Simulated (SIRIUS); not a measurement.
AlP in SIRIUS: convergence with smearing width

Input of the first run (smearing width 0.4 eV); the others differ in this setting and in those tied to it:

File sirius.json:

```json
{
  "control": {
    "processing_unit": "cpu",
    "verbosity": 2,
    "num_bands_to_print": 10,
    "print_forces": true,
    "print_stress": true
  },
  "parameters": {
    "electronic_structure_method": "pseudopotential",
    "xc_functionals": ["XC_LDA_X", "XC_LDA_C_PW"],
    "gk_cutoff": 7.0,
    "pw_cutoff": 14.0,
    "ngridk": [8, 8, 8],
    "shiftk": [0, 0, 0],
    "smearing": "fermi_dirac",
    "smearing_width": 0.0146997289,
    "num_bands": 10,
    "num_mag_dims": 0,
    "num_dft_iter": 100,
    "energy_tol": 1e-08,
    "density_tol": 1e-06
  },
  "iterative_solver": {
    "type": "davidson",
    "min_tolerance": 1e-10
  },
  "mixer": {
    "type": "anderson",
    "beta": 0.7,
    "max_history": 8
  },
  "settings": {
    "tol_ne": 1e-10
  },
  "unit_cell": {
    "lattice_vectors": [
      [0.0, 0.707106781187, 0.707106781187],
      [0.707106781187, 0.0, 0.707106781187],
      [0.707106781187, 0.707106781187, 0.0]
    ],
    "lattice_vectors_scale": 7.2838341955,
    "atom_coordinate_units": "lattice",
    "atom_types": ["P", "Al"],
    "atom_files": {
      "P": "P.json",
      "Al": "Al.json"
    },
    "atoms": {
      "P": [
        [0.75, 0.75, 0.75]
      ],
      "Al": [
        [0.0, 0.0, 0.0]
      ]
    }
  }
}
```

Potentials or basis: PseudoDojo 0.4.1 LDA stringent (scalar relativistic).

Command:

```bash
$ upf_to_json P.upf
$ upf_to_json Al.upf
$ OMP_NUM_THREADS=1 sirius.scf --input=sirius.json --output=out.json --task=0
```

Hardware: 1 thread of Arm Neoverse N1, with other jobs on the host.

The values tried are 0.4 eV, 0.3 eV, 0.2 eV, 0.136 eV, 0.1 eV, 0.05 eV, 0.025 eV, 0.01 eV, loosest first. From which on does the energy stay within 1 meV/atom of the tightest run that finished?

From 0.2 eV on.

| smearing width | energy less the tightest run, at zero smearing (meV/atom) | gap on the mesh (eV) | SCF cycles | CPU time (s) | peak memory (GiB) |
| --- | --- | --- | --- | --- | --- |
| 0.4 eV | 12.26 | 1.459 | 17 | 29 | 0.2 |
| 0.3 eV | 3.72 | 1.450 | 17 | 28 | 0.2 |
| 0.2 eV | 0.53 | 1.446 | 17 | 27 | 0.2 |
| 0.136 eV | 0.05 | 1.445 | 17 | 27 | 0.2 |
| 0.1 eV | 0.01 | 1.445 | 17 | 27 | 0.2 |
| 0.05 eV | 0.00 | 1.445 | 17 | 26 | 0.2 |
| 0.025 eV | 0.00 | 1.445 | 17 | 26 | 0.2 |
| 0.01 eV | 0.00 | 1.445 | 17 | 26 | 0.2 |

Against the tightest run, the gap on the mesh stays within 0.01 eV from 0.3 eV on. The tightest run that finished is the yardstick and may itself not be fully converged.
